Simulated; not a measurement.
A relaxed cell of TiSe2 is given with its symmetry left out. The cell was found from a structure generator's guess, not taken from experiment.

The calculation used an electronic-structure code, DFT PBE, scalar-relativistic, plane waves, PAW. Cutoff 420 eV, Γ-centred mesh, Gaussian smearing, collinear spin.

```
Ti Se
1.0
     0.00000    3.46743    3.83043
     3.42792    0.00000    3.83043
     3.42792    3.46743    0.00000
Ti Se
1 2
Direct
  0.50000 0.50000 0.50000
  0.00000 0.00000 0.50000
  0.50000 0.50000 0.00000
```

The zero of energy is the elements' standard structures at the same level; no fitted shifts are applied.

Problem. What space group does it have?

Solution. Fmmm (No. 69). Conventional cell: a = 6.856 Å, b = 6.935 Å, c = 7.661 Å. Ti is surrounded by 4 Se at 2.44 Å; Se is surrounded by 2 Ti at 2.44 Å.

Problem. What is its formation energy per atom?

Solution. −0.29 eV/atom.

Problem. Is it a metal?

Solution. Yes, bands cross the Fermi level on the 12×12×12 mesh.

Problem. Which magnetic moments does it keep?

Solution. 0.13 μB per atom net, the space between the atoms included; by site: Ti 0.5 μB.

The last run used collinear spin, a 12×12×12 mesh for its 3-atom cell and Gaussian smearing of 0.10 eV. No dispersion correction is applied, so the spacing and binding between layers, chains or molecules are poorly described. The reference form of Se is held partly by dispersion forces, which this level lacks. Another magnetic order may lie lower. Symmetry constrained the relaxation, so the result can be a saddle point. Another cell of TiSe2 relaxed alike but without spin, in P-3m1 (a cell from COD that may be a prediction), lies 0.83 eV/atom lower, so this cell isn't the stable form at this level.

Wall time of the runs with 3 atoms in the input, where recorded: PBE single point, 18 s; PBE cell relaxation (3 runs), 85 s to 33 min each. They ran on one thread of Arm Neoverse N1. Launch command: `dft run input.yaml --threads 1 --pin off --max-ram 2560MiB --backend cpu --events-out ev --progress --plain --runs-dir out`. The times give a sense of scale, and aren't a controlled comparison. The hosts were shared with other jobs. The program was a development build.
